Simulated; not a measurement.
CuO:

```xyz
4
Lattice="2.8795 0.0000 0.0000 0.0391 2.8793 0.0000 0.0175 0.0172 5.1763" Properties=species:S:1:pos:R:3 pbc="T T T"
Cu    0.0195    1.4396    0.0000
Cu    1.4485    0.0086    2.5882
O     2.8881    0.0177    3.8817
O     0.0479    2.8788    1.2947
```

The cell comes from a database or a generator and needn't be the stable form of this composition.

* Program: an electronic-structure code
* Task: relaxation of cell and atoms
* Functional: PBEsol
* Potentials or basis: built-in PAW
* Cutoff: 420 eV (not typed: the program's choice for these potentials)
* k mesh: 9 × 9 × 5
* Occupations: fermi-dirac, width 0.05 eV
* Spin: no spin polarisation

At the start: volume 10.73 Å³/atom.

How do energy, volume and symmetry change on relaxing?

It ends after 8 steps and the volume is 10.67 Å³/atom (-0.6 %); space group P4_2/mmc (No. 131, to 0.05 Å).

The path:
```
step  energy change (eV)  largest force (eV/Å)  volume (Å³)
   1              0.0000                0.0129        42.92
   2             -0.0075                0.0092        42.82
   3             -0.0106                0.0036        42.65
   4             -0.0105                0.0025        42.66
   5             -0.0105                0.0007        42.67
   6             -0.0097                0.0007        42.67
   7             -0.0097                0.0001        42.67
   8             -0.0097                0.0001        42.67
```

Final structure:
```xyz
4
Lattice="2.8953 -0.0158 -0.0038 0.0234 2.8952 -0.0038 0.0107 0.0106 5.0895" Properties=species:S:1:pos:R:3 pbc="T T T"
Cu    0.0117    1.4476   -0.0019
Cu    1.4530   -0.0026    2.5429
O     2.9024   -0.0070    3.8134
O     0.0270    2.8970    1.2686
```

Caveat: the plane-wave basis is chosen anew once the cell has moved, so the energies of steps on either side of that aren't comparable; the pressure holds a Pulay correction of +0.7 GPa for the finite cutoff; the run has no spin polarisation; the PAW data sets come from PBE, with cores solved anew for the run's functional, which leaves a small shift of forces and pressure.

Timing: the PBEsol cell relaxation behind this (4 atoms in its input) needed 1.9 min of wall time on 2 threads of Intel Xeon at 2.5 GHz (Skylake/Cascade Lake), with a peak memory of 0.52 GiB. The command was `dft run input.yaml --threads 2 --pin off --max-ram 5632MiB --backend cpu --events-out ev --progress --plain --runs-dir out`. The host was shared, so the time is rough. The program was a development build.
